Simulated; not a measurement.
CsCdBr3 (started from an entry of an open crystallographic database) was relaxed with 4 functionals, cell and atoms free, the symmetry of the start kept (meshes: PBE 6×6×6, r2SCAN 6×6×6, PBEsol 6×6×6, LDA 6×6×6). (Simulation; spin polarisation is off.)

The PBEsol result:
```xyz
10
Lattice="7.6212 0.0000 0.0000 -3.8106 6.6002 0.0000 0.0000 0.0000 6.6999" Properties=species:S:1:pos:R:3 pbc="T T T"
Cs    3.8106    2.2001    1.6750
Cs    0.0000    4.4001    5.0249
Cd    0.0000    0.0000    0.0000
Cd    0.0000    0.0000    3.3499
Br   -1.9059    5.5005    1.6750
Br    1.9047    1.0997    5.0249
Br    0.0000    2.1993    1.6750
Br    5.7166    1.0997    5.0249
Br    1.9059    5.5005    1.6750
Br    3.8106    4.4009    5.0249
```

It is hexagonal, P6_3/mmc (No. 194); conventional cell a = 7.621 Å, c = 6.700 Å, 33.70 Å³ an atom. Cs is surrounded by 12 Br at 3.81–4.01 Å; Cd is surrounded by 6 Br at 2.76 Å; Br is surrounded by 2 Cd at 2.76 Å and 4 Cs at 3.81–4.01 Å.

(1) Order the functionals by the relaxed volume, smallest first.
A. r2SCAN
B. PBE
C. LDA
D. PBEsol

(2) How does the cell change with PBE?

(3) What lattice does LDA give?

(4) Held at the r2SCAN cell, what mean stress do LDA and PBE find, and does its sign point to their own minimum?

Answers

(1) C (31.14 Å³/atom), D (33.70 Å³/atom), A (35.33 Å³/atom), B (37.37 Å³/atom).

(2) a = 7.900 Å, c = 6.913 Å; the volume differs by +10.9 % from PBEsol's. Cs has 12 Br at 3.95–4.17 Å; Cd has 6 Br at 2.82 Å; Br has 2 Cd at 2.82 Å and 4 Cs at 3.95–4.17 Å.

(3) a = 7.423 Å, c = 6.525 Å; the volume differs by -7.6 % from PBEsol's. Around Cs lie 12 Br at 3.71–3.88 Å; around Cd lie 6 Br at 2.73 Å; around Br lie 2 Cd at 2.73 Å and 4 Cs at 3.71–3.88 Å.

(4) Yes. LDA -2.30 GPa, and its relaxed volume is -11.9 % from r2SCAN's; PBE +0.97 GPa, and its relaxed volume is +5.8 % from r2SCAN's. Compression counts positive, so a positive stress asks for a larger cell.

Wall-clock times with 10 atoms in the input: LDA single point, 6.9 s; PBE band structure, 12 s; PBE relaxation, 26 s; PBEsol relaxation, 27 s; LDA relaxation, 46 s; r2SCAN relaxation, 49 s. They ran on 4 threads of Intel Xeon 6975P-C (Granite Rapids). Launch command: `dft run input.yaml --threads 4 --pin off --max-ram 7372MiB --backend cpu --events-out ev --progress --plain --runs-dir out`. The times give a sense of scale, and aren't a controlled comparison. The hosts were shared with other jobs. The program was a development build.
